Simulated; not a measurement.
Run, VBiO4

input.yaml

```yaml
crystal:
  lattice:
    - [-2.6569824, 2.57322729, 5.92496]
    - [2.6569824, -2.57322729, 5.92496]
    - [2.62159349, 2.57322729, -5.92496]
  atoms:
    - { symbol: Bi, position: [0.8863, 0.6363, 0.25] }
    - { symbol: Bi, position: [0.1137, 0.3637, 0.75] }
    - { symbol: V, position: [0.389, 0.139, 0.25] }
    - { symbol: V, position: [0.611, 0.861, 0.75] }
    - { symbol: O, position: [0.7201, 0.3617, 0.6612] }
    - { symbol: O, position: [0.2005, 0.0589, 0.8388] }
    - { symbol: O, position: [0.2799, 0.6383, 0.3388] }
    - { symbol: O, position: [0.7995, 0.9411, 0.1612] }
    - { symbol: O, position: [0.8287, 0.7108, 0.6433] }
    - { symbol: O, position: [0.5675, 0.1854, 0.8567] }
    - { symbol: O, position: [0.1713, 0.2892, 0.3567] }
    - { symbol: O, position: [0.4325, 0.8146, 0.1433] }
  symmetry: { tolerance: 0.0003 }
kpoints:
  mp_grid: { grid: [5, 5, 5], shift: [0, 0, 0] }
  band_path:
    path:
      - [0.0, 0.0, 0.0]
      - [0.5, -0.5, 0.0]
      - [0.75888597, -0.24111403, -0.25888597]
      - [0.24111403, 0.24111403, 0.25888597]
      - [0.0, 0.0, 0.5]
      - [0.0, 0.0, 0.0]
      - [0.5, 0.5, -0.5]
      - [0.5, 0.0, 0.0]
      - [0.0, 0.0, 0.0]
      - [0.0, 0.5, 0.0]
    npoints: 6
magnetization:
  spin_polarized: false
scf:
  occupations: { method: fermi_dirac }
  lower_state_search: "off"
  max_iter: 200
hamiltonian:
  pseudopotentials: { kind: paw }
  xc: pbe
  hubbard:
    projectors: all-electron-ortho-atomic
    sites: [{ species: V, l: d, u_eff: 5.22 }, { species: O, l: p, u_eff: 1.1 }]
basis:
  ecutwfc: 420
  fft_grid_basis: typed
output:
  forces: true
  stress: true
  eigenvalues: true
  bader: true
  populations: true
  elf: true
  write_potential: true
  volumetric_format: npy
  dos:
    e_range: [-12, 8]
    de: 0.05
    projected: { site_lists: { Bi: [Bi], O: [O], V: [V] } }
checkpoint:
  read: saved_state
```

The saved state is an earlier solution for the same cell, perhaps on another mesh. 

Excerpt of what it printed:

```
SCF iter   1: F=—  Δρ=5.98e-3  dr2=4.84e-3
SCF iter   2: F=—  Δρ=3.17e-3  dr2=2.03e-3
SCF iter   3: F=—  Δρ=1.75e-3  dr2=2.32e-3
SCF iter   4: F=—  Δρ=2.50e-4  dr2=7.70e-5
SCF iter   5: F=—  Δρ=7.62e-5  dr2=4.59e-6
SCF iter   6: F=—  Δρ=3.98e-5  dr2=2.33e-6
SCF iter   7: F=—  Δρ=1.00e-5  dr2=1.95e-7
SCF iter   8: F=-35145.4234 eV  Δρ=6.09e-6  dr2=6.49e-8
Free energy (F): -35145.4234 eV
Harris-Foulkes:  -35145.4234 eV  (|F-HF|=3.98e-8)
Internal energy: -35145.4234 eV  (E = F + TS)
E sigma→0 (E₀):  -35145.4234 eV
Entropy (-TS):    0.0000 eV (-0.001 meV/atom)
Fermi energy:    9.0474 eV
--- Forces (eV/Å), atoms counted from 1 ---
  atom   1  Bi     0.0000     0.0000    -1.1011
  atom   2  Bi     0.0000     0.0000     1.1011
  atom   3  V      0.0000     0.0000    -3.4785
  atom   4  V      0.0000     0.0000     3.4785
  atom   5  O      0.0608     0.0151     0.2570
  atom   6  O     -0.0608    -0.0151     0.2570
  atom   7  O     -0.0608    -0.0151    -0.2570
  atom   8  O      0.0608     0.0151    -0.2570
  atom   9  O      0.9379    -0.4320    -1.2995
  atom  10  O     -0.9379     0.4320    -1.2995
  atom  11  O     -0.9379     0.4320     1.2995
  atom  12  O      0.9379    -0.4320     1.2995
--- Stress (GPa, compression-positive) ---
       -5.2689       4.7140       0.0000
        4.7140       0.0792       0.0000
        0.0000       0.0000      -3.2905
  P = ⅓ Tr σ = -2.8267 GPa (-28.267 kbar)
```

Origin: a database entry at a rescaled volume. Caveats: no spin polarisation, so a magnetic state may lie lower; forces this large suggest misplaced atoms in the database entry; atoms or cell far from equilibrium.

Timing: the run behind this (12 atoms in its input) took 2.5 min of wall time on one thread (processor not recorded). The program was a development build.
